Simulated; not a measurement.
# MnPd (Pm-3m): further runs

Aim: see how the results for MnPd move with the level of theory and the settings. Levels: PBEsol+D4, BLYP+D3(BJ). Tasks: relaxation of cell and atoms.

All numbers are computed with an electronic-structure code; they aren't measurements. Logs are shortened: lines on timing, memory, paths and dates and some standing lists are left out, and cuts for length are marked.

## 1. Starting point

The structure is cubic, space group Pm-3m (No. 221). Conventional cell: a = 3.110 Å, b = 3.110 Å, c = 3.110 Å, α = 90.00°, β = 90.00°, γ = 90.00°. Pd (site symmetry m-3m) has 8 Mn at 2.69 Å as nearest neighbours. Around Mn (site symmetry m-3m) lie 8 Pd at 2.69 Å.

The cell comes from a database or a generator and needn't be the stable form of this composition.

## 2. Relaxation of cell and atoms, PBEsol+D4, collinear spin, ferromagnetic start

input.yaml

```yaml
crystal:
  lattice:
    - [3.11012508, 0.0, 0.0]
    - [0.0, 3.11012508, 0.0]
    - [0.0, 0.0, 3.11012508]
  atoms:
    - { symbol: Pd, position: [0.5, 0.5, 0.5] }
    - { symbol: Mn, position: [0.0, 0.0, 0.0], spin: 4.0 }
hamiltonian:
  xc: pbesol
  pseudopotentials: { kind: paw }
  dispersion: d4
magnetization:
  spin_polarized: true
kpoints:
  mp_grid: { grid: [9, 9, 9] }
scf:
  occupations: { method: fermi_dirac, width: 0.05 }
output:
  forces: true
  stress: true
  eigenvalues: true
relax:
  f_tol: 0.01
  max_steps: 40
  cell: { stress_tol: 0.05 }
```

Potentials or basis: built-in PAW.

Launch:

```
dft run input.yaml --threads 2 --pin off --max-ram 5632MiB --backend cpu --events-out ev --progress --plain --runs-dir out
```

The program printed:

```text
Warning: RAYON_NUM_THREADS=2 ignored (pool sized by the plan → 2); use --threads N
Engine: dft, aarch64-unknown-linux-gnu
Pseudopotentials: kind: paw
Pseudopotential: Pd, paw, valence charge 18, recommended cutoff 420 eV (normal), Pd.paw
Pseudopotential: Mn, paw, valence charge 15, recommended cutoff 420 eV (normal), Mn.paw
Functional definition: PBEsol
  exchange = pbesol_x
  correlation = pbesol_c
Crystal: 2 atoms, lattice volume = 30.084 Å³
Basis set: ecut = 420 eV, 619 PW (Γ), exchange–correlation on 48×48×48 points (8 copies of the dense FFT grid, shifted against one another)
Bands: 23, of which v1, the nominal top of the filled ones, is band 17 counted from 1 (16 counted from 0)
Symmetry: 48 space group operations
Space group: Pm-3m (ITA 221), of the structure as read, at distance tolerance 3.1e-5 Å
Magnetic group: BNS 221.92 (UNI 1594), of the structure as read, at distance tolerance 3.1e-5 Å
k-points: 35 of 729
Non-local potential: Pd, projectors of the file, l = 0: 2, l = 1: 2, l = 2: 2, l = 3: 1
Non-local potential: Mn, projectors of the file, l = 0: 3, l = 1: 2, l = 2: 3, l = 3: 1
PAW form: soft (Blöchl's): semilocal exchange-correlation on the pseudo side does not see the compensation charge
PAW frozen core: Pd, regenerated for the run's functional, and the local potential with it (the file was generated under x = pbe(κ = 0.804, μ = 0.2195149727645171), c = pbe(β = 0.06672455060314922))
PAW frozen core: Mn, regenerated for the run's functional, and the local potential with it (the file was generated under x = pbe(κ = 0.804, μ = 0.2195149727645171), c = pbe(β = 0.06672455060314922))
PAW one-centre angular grid: Pd, 590 points (default); XC on 64 Gauss nodes
PAW one-centre angular grid: Mn, 590 points (default); XC on 64 Gauss nodes
Initial density: superposition of atomic densities (chi_scale 0.1, normalization cell)
Starting moments: Σ|m| = 4 μB on 1 of 2 sites
Initial wavefunctions: pseudopotential atomic-orbital guess
Functional: x = pbesol(κ = 0.804, μ = 0.12345679012345678), c = pbesol(β = 0.046)
SCF iter   1: F=—  HF=-10778.034788 eV  |F-HF|=—  |Δ(HF+E_count)|=         —  Δρ=1.39e-1 (↑8.67e-2 ↓1.39e-1)  dr2=2.12e1  dr2_m=2.92e-1  M=4.448 μB ∫|m|=4.461 μB  β_m=0.30  ethr=3.10e-3  ⟨swp⟩=4.9  Hψ=6157  notcnv=0
Mixer restart at iter 1: flushing history
preconditioner: auto → none  [metal: Δε(μ)=0.028 eV  Ē_g=8.179 eV  σ=0.050 eV  W_gap=0.14  n_scr=6 (ndim 8)  ℏωp=27.9 eV  f_vac=0.000  D(μ)=1.98/eV (n_scr^D=18)  sad-step TF]
SCF iter   2: F=—  HF=-10776.266632 eV  |F-HF|=—  |Δ(HF+E_count)|=    1.77e0  Δρ=5.30e-2 (↑2.86e-2 ↓5.30e-2)  dr2=2.75e0  dr2_m=7.40e-2  M=4.358 μB ∫|m|=4.387 μB  β_m=0.37  ethr=3.10e-3  ⟨swp⟩=3.0  Hψ=3669  notcnv=0  defer=41
SCF iter   3: F=—  HF=-10775.919598 eV  |F-HF|=—  |Δ(HF+E_count)|=   3.47e-1  Δρ=1.94e-2 (↑1.94e-2 ↓1.30e-2)  dr2=1.18e-1  dr2_m=2.84e-2  M=4.328 μB ∫|m|=4.372 μB  β_m=0.44  ethr=3.10e-3  ⟨swp⟩=2.2  Hψ=2868  notcnv=0  defer=47
SCF iter   4: F=—  HF=-10775.924640 eV  |F-HF|=—  |Δ(HF+E_count)|=         —  Δρ=1.00e-2 (↑6.77e-3 ↓1.00e-2)  dr2=2.02e-2  dr2_m=1.06e-2  M=4.358 μB ∫|m|=4.410 μB  β_m=0.44  ethr=3.58e-4  ⟨swp⟩=2.9  Hψ=3222  notcnv=0  defer=49
Mixer restart at iter 4: flushing history
SCF iter   5: F=—  HF=-10775.925071 eV  |F-HF|=—  |Δ(HF+E_count)|=   4.31e-4  Δρ=7.15e-3 (↑7.15e-3 ↓5.16e-3)  dr2=4.64e-3  dr2_m=8.13e-3  M=4.367 μB ∫|m|=4.424 μB  β_m=0.64  ethr=6.11e-5  ⟨swp⟩=2.6  Hψ=2928  notcnv=0  defer=50
SCF iter   6: F=—  HF=-10775.933834 eV  |F-HF|=—  |Δ(HF+E_count)|=   8.76e-3  Δρ=3.12e-3 (↑6.70e-4 ↓3.12e-3)  dr2=3.15e-3  dr2_m=5.96e-4  M=4.356 μB ∫|m|=4.417 μB  β_m=0.70  ethr=1.41e-5  ⟨swp⟩=2.0  Hψ=3247  notcnv=0  defer=50
SCF iter   7: F=—  HF=-10775.938721 eV  |F-HF|=—  |Δ(HF+E_count)|=   4.89e-3  Δρ=3.34e-3 (↑3.34e-3 ↓1.31e-3)  dr2=5.28e-3  dr2_m=5.16e-4  M=4.369 μB ∫|m|=4.432 μB  β_m=0.55  ethr=9.54e-6  ⟨swp⟩=2.0  Hψ=3016  notcnv=0  defer=50
SCF iter   8: F=—  HF=-10775.937557 eV  |F-HF|=—  |Δ(HF+E_count)|=   1.16e-3  Δρ=8.16e-4 (↑7.49e-4 ↓8.16e-4)  dr2=4.10e-4  dr2_m=9.24e-5  M=4.361 μB ∫|m|=4.425 μB  β_m=0.54  ethr=9.54e-6  ⟨swp⟩=2.1  Hψ=2593  notcnv=0  defer=50
SCF iter   9: F=—  HF=-10775.937625 eV  |F-HF|=—  |Δ(HF+E_count)|=   6.79e-5  Δρ=2.26e-4 (↑2.26e-4 ↓1.70e-4)  dr2=1.47e-5  dr2_m=7.37e-6  M=4.361 μB ∫|m|=4.425 μB  β_m=0.72  ethr=1.24e-6  ⟨swp⟩=2.0  Hψ=2230  notcnv=0  defer=50
[... 56 lines left out ...]
SCF iter   1: F=—  HF=-10775.983030 eV  |F-HF|=—  |Δ(HF+E_count)|=         —  Δρ=8.60e-5 (↑5.76e-5 ↓8.60e-5)  dr2=3.18e-6  dr2_m=2.82e-7  M=4.306 μB ∫|m|=4.363 μB  β_m=0.65  ethr=5.90e-9  ⟨swp⟩=3.5  Hψ=11500  notcnv=0
preconditioner: auto → none  [metal: Δε(μ)=0.066 eV  Ē_g=9.264 eV  σ=0.050 eV  W_gap=0.32  n_scr=0 (ndim 8)  ℏωp=28.7 eV  f_vac=0.000  D(μ)=1.76/eV (n_scr^D=18)]
SCF iter   2: F=—  HF=-10775.983028 eV  |F-HF|=—  |Δ(HF+E_count)|=   1.53e-6  Δρ=5.73e-5 (↑5.73e-5 ↓4.75e-5)  dr2=2.79e-6  dr2_m=5.23e-8  M=4.306 μB ∫|m|=4.363 μB  β_m=0.37  ethr=5.90e-9  ⟨swp⟩=2.0  Hψ=2778  notcnv=0
SCF iter   3: F=—  HF=-10775.983028 eV  |F-HF|=—  |Δ(HF+E_count)|=   3.77e-7  Δρ=2.56e-5 (↑2.06e-5 ↓2.56e-5)  dr2=1.10e-7  dr2_m=4.47e-8  M=4.306 μB ∫|m|=4.363 μB  β_m=0.57  ethr=5.90e-9  ⟨swp⟩=2.0  Hψ=2316  notcnv=0
SCF iter   4: F=—  HF=-10775.983029 eV  |F-HF|=—  |Δ(HF+E_count)|=   8.04e-7  Δρ=1.42e-5 (↑7.17e-6 ↓1.42e-5)  dr2=1.45e-7  dr2_m=5.07e-9  M=4.306 μB ∫|m|=4.363 μB  β_m=0.56  ethr=3.35e-10  ⟨swp⟩=2.0  Hψ=2291  notcnv=0
SCF iter   5: F=—  HF=-10775.983029 eV  |F-HF|=—  |Δ(HF+E_count)|=   2.10e-7  Δρ=1.08e-5 (↑7.53e-6 ↓1.08e-5)  dr2=3.41e-8  dr2_m=1.72e-8  M=4.306 μB ∫|m|=4.363 μB  β_m=0.78  ethr=3.35e-10  ⟨swp⟩=2.0  Hψ=2339  notcnv=0
SCF iter   6: F=—  HF=-10775.983030 eV  |F-HF|=—  |Δ(HF+E_count)|=   1.96e-7  Δρ=5.08e-6 (↑5.08e-6 ↓3.75e-6)  dr2=2.78e-8  dr2_m=2.31e-10  M=4.306 μB ∫|m|=4.363 μB  β_m=0.82  ethr=1.03e-10  ⟨swp⟩=2.5  Hψ=2888  notcnv=0
SCF iter   7: F=—  HF=-10775.983030 eV  |F-HF|=—  |Δ(HF+E_count)|=   2.17e-8  Δρ=9.12e-7 (↑9.12e-7 ↓5.54e-7)  dr2=7.44e-10  dr2_m=1.45e-11  M=4.306 μB ∫|m|=4.363 μB  β_m=0.91  ethr=8.44e-11  ⟨swp⟩=2.0  Hψ=2206  notcnv=0
SCF iter   8: F=—  HF=-10775.983030 eV  |F-HF|=—  |Δ(HF+E_count)|=  4.22e-10  Δρ=1.02e-7 (↑1.02e-7 ↓8.07e-8)  dr2=9.40e-12  dr2_m=2.36e-13  M=4.306 μB ∫|m|=4.363 μB  β_m=0.95  ethr=2.25e-12  ⟨swp⟩=2.1  Hψ=2520  notcnv=0
SCF iter   9: F=-10775.983030 eV  HF=-10775.983030 eV  |F-HF|=3.64e-12  |Δ(HF+E_count)|=  2.55e-11  Δρ=8.10e-8 (↑8.10e-8 ↓7.91e-8)  dr2=6.02e-12  dr2_m=2.16e-14  M=4.306 μB ∫|m|=4.363 μB  ethr=1.00e-12  ⟨swp⟩=3.6  Hψ=5905  notcnv=0
SCF 5 converged in 9 iterations: F = -10775.983030 eV  dr2 = 6.02e-12
relax step   5: F+E_penalty+E_count = -10775.98302968 eV  Δ(F+E_penalty+E_count) = +6.153e-4 eV  max|allowed force component| = 4.602e-30 eV/Å  Δτ_max = 0.0000 Å  P = -0.007 GPa  Ω = 28.402 Å³  stress off target by 6.80e-3 GPa  SCF on the basis re-selected at this cell (its energy is not comparable with the rows above)  (9 SCF iters)
basis re-selected at this cell: Δ(F+E_penalty+E_count) = +6.153e-4 eV, ΔP = +0.021 GPa vs the last step (what re-selecting the basis moved, of the pressure what is left beyond the Pulay correction that the steps carried, after the strain that the cell walked since its last selection, with what the two solves' SCF thresholds leave and, on support functions, any second-order correction that the steps lacked; it is no measure of the basis error at this ecutwfc). This SCF's stress stands 6.80e-3 GPa from its target on what of the cell is left free (relax.cell.stress_tol is 5.00e-2 GPa) and its largest allowed force component is 4.60e-30 eV/Å (relax.f_tol is 1.00e-2 eV/Å): within both
SCF converged after 9 iterations
Magnetization: 4.3061 μB (18.6531 up, 14.3469 down)
Absolute magnetization: 4.3630 μB (∫|ρ↑−ρ↓|, with the PAW one-centre terms)
Spin contamination: 0.0825 ħ² per cell (⟨S²⟩ above its minimum at these occupations)
Per-site moments (μB) at R_I (Å): [(0.3660971991208625, 1.0899459330690178), (3.7885689497855433, 1.0899459330690178)]
Free energy (F): -10775.983030 eV
Harris-Foulkes:  -10775.983030 eV  (|F-HF|=3.64e-12)
Internal energy: -10775.969318 eV  (E = F + TS)
E sigma→0 (E₀):  -10775.976174 eV
Entropy (-TS):   -0.013712 eV (-6.856 meV/atom)
Fermi energy:    18.431962 eV
--- Per-component energies (eV) ---
  E_band       = -364.530861
  E_kinetic    = 816.105250
  E_local      = -3586.571536  (includes V_loc(G=0)·N_el)
  E_nonlocal   = 467.904028
  E_hartree    = 1462.994913
  E_xc         = -280.051101
  E_vxc        = -355.580682  (∫ρ·V_xc dr)
  E_paw        = -4958.700963  (= ΣΔE_a)
  E_vpaw       = -632.377797  (= ΣTr[D̂ρ^β])
  E_aug_tail   = 0.000227  (compensation charges beyond the density's cutoff)
  E_ewald      = -4697.664455
  E_disp       = -0.457855  (pairwise vdW)
  E_core_change = 0.472174  (= ΣΔE_core)
  E_smearing   = -0.013712  (= −TS)
  E_closure    = 0.000000  (closes the sum)
  Σ components = -10775.983030   (vs F -10775.983030, Δ=0.00e0)
--- Forces (eV/Å), atoms counted from 1 ---
  atom   1  Pd     0.00000000     0.00000000     0.00000000
  atom   2  Mn     0.00000000     0.00000000     0.00000000
  max |Σ_I F_I| component: 1.18e-29 eV/Å
--- Stress (GPa, compression-positive) ---
       -0.006796       0.000000      -0.000000
        0.000000      -0.006796       0.000000
       -0.000000       0.000000      -0.006796
  P = ⅓ Tr σ = -0.0068 GPa (-0.068 kbar)
--- Band table (eV; the first three rows and the last of 70) ---
  k-point 0 ↑: bands = ["-66.5681", "-62.4734", "-32.3044", "-32.3044", "-32.3044", "-31.3031", "-31.3031", "-31.3031", "9.9453", "12.6354", "12.6354", "14.9965", "14.9965", "14.9965", "16.6547", "16.6547", "17.7257", "17.7257", "17.7257", "26.2136", "26.2136", "26.2136", "33.1074"]
  k-point 1 ↑: bands = ["-66.5675", "-62.4731", "-32.3105", "-32.3016", "-32.3016", "-31.3109", "-31.3050", "-31.3050", "10.1778", "12.7365", "12.7643", "14.9876", "14.9876", "15.0685", "16.5302", "16.7027", "17.4926", "17.4926", "17.6386", "24.9939", "26.7159", "26.7159", "33.0058"]
  k-point 2 ↑: bands = ["-66.5660", "-62.4724", "-32.3260", "-32.2944", "-32.2944", "-31.3305", "-31.3100", "-31.3100", "10.8407", "13.0282", "13.0972", "14.9778", "14.9778", "15.2769", "16.1780", "16.8383", "16.9553", "16.9553", "17.3921", "22.6722", "28.0520", "28.0520", "32.7373"]
  k-point 34 ↓: bands = ["-66.2364", "-58.3553", "-32.0234", "-32.0227", "-32.0227", "-27.3299", "-27.3299", "-27.3290", "13.8500", "13.9367", "13.9367", "16.6770", "16.6770", "17.2243", "17.8381", "17.8381", "20.9040", "20.9040", "25.0221", "26.3352", "26.3352", "26.9233", "27.8533"]
--- Relaxed structure (4 steps of the walk, 4 accepted, 1 SCFs on fresh bases) ---
  F+E_penalty+E_count = -10775.98302968 eV   max|allowed force component| = 4.602e-30 eV/Å   (the final SCF, on the basis selected at the relaxed cell)
  cell:  # Å, volume = 28.4021 Å³
    - [3.0510573471977467, 6.108809042353263e-34, -1.6049416203226965e-35]
    - [9.729958573206346e-35, 3.0510573471977467, -1.3040150665121908e-34]
    - [-4.81482486096809e-35, -1.3040150665121908e-34, 3.0510573471977467]
  atoms:
    - { symbol: Pd, position: [0.5, 0.5, 0.5] }
    - { symbol: Mn, position: [4.128301155843349e-35, -1.4836082278786434e-35, -1.5481129334413369e-35] }
```

Run time: 9.5 s. Hardware: 2 threads of Arm Neoverse V2, shared host; peak memory 0.33 GiB.

Results:

```
Free energy                            : -10775.9830 eV
Relaxed volume                         : 14.20 Å³/atom
Relaxed cell                           : a = 3.051 Å, b = 3.051 Å, c = 3.051 Å, α = 90.00°, β = 90.00°, γ = 90.00°
Space group after relaxing (to 0.05 Å) : Pm-3m (No. 221)
Energy gained by relaxing              : 22.7 meV/atom
Ionic steps                            : 5
Pressure after relaxing                : 0.0 GPa
Band gap on the k mesh                 : none (metal or under the smearing width)
Net moment                             : 4.31 μB per cell
Absolute moment                        : 4.36 μB per cell
Site moments                           : Pd +0.37; Mn +3.79 μB
```

The path:
```tsv
step	energy change (eV)	largest force (eV/Å)	volume (Å³)
1	0.0000	0.0000	30.08
2	-0.0381	0.0000	27.75
3	-0.0458	0.0000	28.49
4	-0.0460	0.0000	28.40
5	-0.0454	0.0000	28.40
```

Final structure:
```cif
data_structure
_symmetry_space_group_name_H-M 'P 1'
_symmetry_Int_Tables_number 1
_cell_length_a 3.0511
_cell_length_b 3.0511
_cell_length_c 3.0511
_cell_angle_alpha 90.000
_cell_angle_beta 90.000
_cell_angle_gamma 90.000
_cell_volume 28.40
loop_
_atom_site_label
_atom_site_type_symbol
_atom_site_fract_x
_atom_site_fract_y
_atom_site_fract_z
_atom_site_occupancy
Pd1 Pd 0.50000 0.50000 0.50000 1
Mn1 Mn 0.00000 0.00000 0.00000 1
```

Caveat: the plane-wave basis is chosen anew once the cell has moved, so the energies of steps on either side of that aren't comparable; pairwise dispersion overbinds metals, which lowers pressure and volume; the PAW data sets come from PBE, with cores solved anew for the run's functional, which leaves a small shift of forces and pressure.

## 3. Relaxation of cell and atoms, BLYP+D3(BJ), collinear spin, ferromagnetic start

input.yaml, as its differences from that of step 2:

```diff
@@ -9,5 +9,5 @@
 hamiltonian:
-  xc: pbesol
+  xc: blyp
   pseudopotentials: { kind: paw }
-  dispersion: d4
+  dispersion: d3bj
 magnetization:
```

Potentials or basis: built-in PAW.

Launch:

```
dft run input.yaml --threads 2 --pin off --max-ram 5632MiB --backend cpu --events-out ev --progress --plain --runs-dir out
```

It took 8.1 s on 2 threads of Arm Neoverse V2, shared host; peak memory 0.35 GiB.

The run converged. Its results:

| Item | Value |
| --- | --- |
| Free energy | -10896.0506 eV |
| Relaxed volume | 14.68 Å³/atom |
| Relaxed cell | a = 3.085 Å, b = 3.085 Å, c = 3.085 Å, α = 90.00°, β = 90.00°, γ = 90.00° |
| Space group after relaxing (to 0.05 Å) | Pm-3m (No. 221) |
| Energy gained by relaxing | 3.9 meV/atom |
| Ionic steps | 5 |
| Pressure after relaxing | 0.0 GPa |
| Band gap on the k mesh | none (metal or under the smearing width) |
| Net moment | 4.30 μB per cell |
| Absolute moment | 4.37 μB per cell |
| Site moments | Pd +0.36; Mn +3.82 μB |

Step by step:
```tsv
step	energy change (eV)	largest force (eV/Å)	volume (Å³)
1	0.0000	0.0000	30.08
2	-0.0070	0.0000	29.09
3	-0.0081	0.0000	29.38
4	-0.0081	0.0000	29.36
5	-0.0078	0.0000	29.36
```

Final structure:
```cif
data_structure
_symmetry_space_group_name_H-M 'P 1'
_symmetry_Int_Tables_number 1
_cell_length_a 3.0850
_cell_length_b 3.0850
_cell_length_c 3.0850
_cell_angle_alpha 90.000
_cell_angle_beta 90.000
_cell_angle_gamma 90.000
_cell_volume 29.36
loop_
_atom_site_label
_atom_site_type_symbol
_atom_site_fract_x
_atom_site_fract_y
_atom_site_fract_z
_atom_site_occupancy
Pd1 Pd 0.50000 0.50000 0.50000 1
Mn1 Mn 0.00000 0.00000 0.00000 1
```

Levels at points of the mesh, in eV from the Fermi level:
Spin up:
```
           k point  band 15  band 16  band 17  band 18  band 19  band 20  band 21  band 22  band 23
(0.00, 0.00, 0.00)    -1.76    -1.76    -0.74    -0.74    -0.74     7.89     7.89     7.89    14.78
```
Spin down:
```csv
k point,band 10,band 11,band 12,band 13,band 14,band 15,band 16,band 17,band 18,band 19
"(0.00, 0.00, 0.00)",-4.75,-4.75,-2.52,-2.52,-2.52,1.08,1.08,2.13,2.13,2.13
```

Caveat: the plane-wave basis is chosen anew once the cell has moved, so the energies of steps on either side of that aren't comparable; pairwise dispersion overbinds metals, which lowers pressure and volume; the PAW data sets come from PBE, with cores solved anew for the run's functional, which leaves a small shift of forces and pressure.
